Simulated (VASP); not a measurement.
# RPA pressure from two volumes: NBANDS typed in the all-in-one step, so no ground state is computed first

Each of these inputs has this fault, where another one for the same material works. The last column compares the two results.

| Material | What happens |
|---|---|
| NaH, Fm-3m (no. 225) | RPA pressure 14.45 in place of -1.22 GPa |
| AlP, F-43m (no. 216) | RPA pressure -64.83 in place of 1.29 GPa |
| MgSe, Fm-3m (no. 225) | RPA pressure -38.48 in place of 0.98 GPa |
| SiC, F-43m (no. 216) | RPA pressure -119.44 in place of 1.53 GPa |

The input for NaH that works:

INCAR.step1:
```
SYSTEM = NaH
ISMEAR = 0
SIGMA = 0.05
EDIFF = 1E-8
PREC = Accurate
LASPH = .True.
LREAL = .False.
LCHARG = .False.
ENCUT = 400
GGA = PE
LWAVE = .True.
ALGO = Normal
KPAR = 4
```

INCAR.step2:
```
SYSTEM = NaH
ISMEAR = 0
SIGMA = 0.05
EDIFF = 1E-8
PREC = Accurate
LASPH = .True.
LREAL = .False.
LCHARG = .False.
ENCUT = 400
GGA = PE
ALGO = Eigenval
NELM = 1
LWAVE = .False.
PRECFOCK = Normal
LHFCALC = .True.
AEXX = 1.0
ALDAC = 0.0
AGGAC = 0.0
HFRCUT = -1
KPAR = 4
```

INCAR.step3:
```
SYSTEM = NaH
ISMEAR = 0
SIGMA = 0.05
EDIFF = 1E-8
PREC = Accurate
LASPH = .True.
LREAL = .False.
LCHARG = .False.
ENCUT = 400
GGA = PE
ALGO = ACFDT
NOMEGA = 12
LWAVE = .False.
PRECFOCK = Normal
ESF_SPLINES = .True.
```

KPOINTS.step1:
```
Automatic mesh
0
Gamma
  6 6 6
  0 0 0
```

KPOINTS.step3:
```
Automatic mesh
0
Gamma
  3 3 3
  0 0 0
```

POSCAR.step1:
```
NaH
1.0
    0.0000000000      2.4153518502      2.4153518502
    2.4153518502      0.0000000000      2.4153518502
    2.4153518502      2.4153518502      0.0000000000
Na H
1 1
Direct
    0.0000000000      0.0000000000      0.0000000000
    0.5000000000      0.5000000000      0.5000000000
```

POSCAR.step4:
```
NaH
1.0
    0.0000000000      2.4641599871      2.4641599871
    2.4641599871      0.0000000000      2.4641599871
    2.4641599871      2.4641599871      0.0000000000
Na H
1 1
Direct
    0.0000000000      0.0000000000      0.0000000000
    0.5000000000      0.5000000000      0.5000000000
```

Commands (each step's output is kept before the next begins):
```
cat potpaw_PBE.64/Na_sv_GW/POTCAR potpaw_PBE.64/H_GW/POTCAR > POTCAR
cp INCAR.step1 INCAR
cp KPOINTS.step1 KPOINTS
cp POSCAR.step1 POSCAR
mpirun -np 4 vasp_std > vasp.out
cp INCAR.step2 INCAR
mpirun -np 4 vasp_std > vasp.out
rm WAVECAR CHG
cp INCAR.step3 INCAR
cp KPOINTS.step3 KPOINTS
mpirun -np 4 vasp_std > vasp.out
rm WAVECAR CHG
cp INCAR.step1 INCAR
cp KPOINTS.step1 KPOINTS
cp POSCAR.step4 POSCAR
mpirun -np 4 vasp_std > vasp.out
cp INCAR.step2 INCAR
mpirun -np 4 vasp_std > vasp.out
rm WAVECAR CHG
cp INCAR.step3 INCAR
cp KPOINTS.step3 KPOINTS
mpirun -np 4 vasp_std > vasp.out
```

Changes against the working input:
```
(steps 3 and 6)
+ NBANDS = 32
```

The working inputs serve as the yardstick here. Their own meshes and cutoffs needn't be converged.

Timing: 12 timed runs behind this (inputs of 2 atoms) took 41 s to 93 min of wall time each (median 1.7 min), on 4 to 8 MPI ranks of AMD EPYC 7R13 (Zen 3) or Intel Xeon Platinum 8488C (Sapphire Rapids). The hosts were shared with other jobs.
